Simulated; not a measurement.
**BiTe3 under changes of volume**

One of the cells (33.453 Å³/atom); the others are scaled copies at fixed shape and fractional positions:

```xyz
4
Lattice="2.1584 1.2462 8.2915 -2.1584 1.2462 8.2915 0.0000 -2.4923 8.2915" Properties=species:S:1:pos:R:3 pbc="T T T"
Bi    0.0000    0.0000   15.1097
Te    0.0000    0.0000    4.8461
Te    0.0000    0.0000    0.5652
Te    0.0000    0.0000   19.3157
```

The cell comes from a database or a generator and needn't be the stable form of this composition.

```yaml
Program: an electronic-structure code
Functional: PBEsol
Potentials_or_basis: built-in PAW
Cutoff: "420 eV (not typed: the program's choice for these potentials)"
k_mesh: 7 × 7 × 7
Occupations: fermi-dirac, width 0.05 eV
Spin: no spin polarisation
```

```csv
volume (Å³/atom),energy over the lowest point (meV/atom),pressure (GPa),largest force (eV/Å)
31.445,0.00,0.5,0.070
32.114,0.32,-0.6,0.034
32.783,5.13,-1.6,0.052
33.453,13.91,-2.5,0.081
34.122,26.24,-3.3,0.109
34.791,?,?,?
35.460,59.94,-4.6,0.159
```

Problem. What does the run at 34.791 Å³/atom give?

Solution. Energy over the lowest point 41.70 meV/atom; pressure -4.0 GPa; largest force 0.135 eV/Å.

Worked out: A Birch-Murnaghan fit of order 3 (a polynomial in V^(-2/3)) to the other rows has its minimum at 31.73 Å³/atom with B0 = V·E''(V) = 54 GPa and B' = 4.6 at fixed shape and positions, which overstates the stiffness. It gives 41.69 meV/atom at 34.791 Å³/atom, against the run's 41.70, and -dE/dV = -4.0 GPa, against -4.0.

Energies are extrapolated to zero smearing.

Caveats: the PAW data sets come from PBE, with cores solved anew for the run's functional, which leaves a small shift of forces and pressure.

Timing: 7 timed runs behind this (PBEsol single point; inputs of 4 atoms) needed 11 to 18 s of wall time each (median 17 s), on one thread of Intel Xeon at 2.3 GHz. Launch command: `dft run input.yaml --threads 1 --pin off --max-ram 3584MiB --backend cpu --events-out ev --progress --plain --runs-dir out`. The hosts were shared with other jobs. The program was a development build.
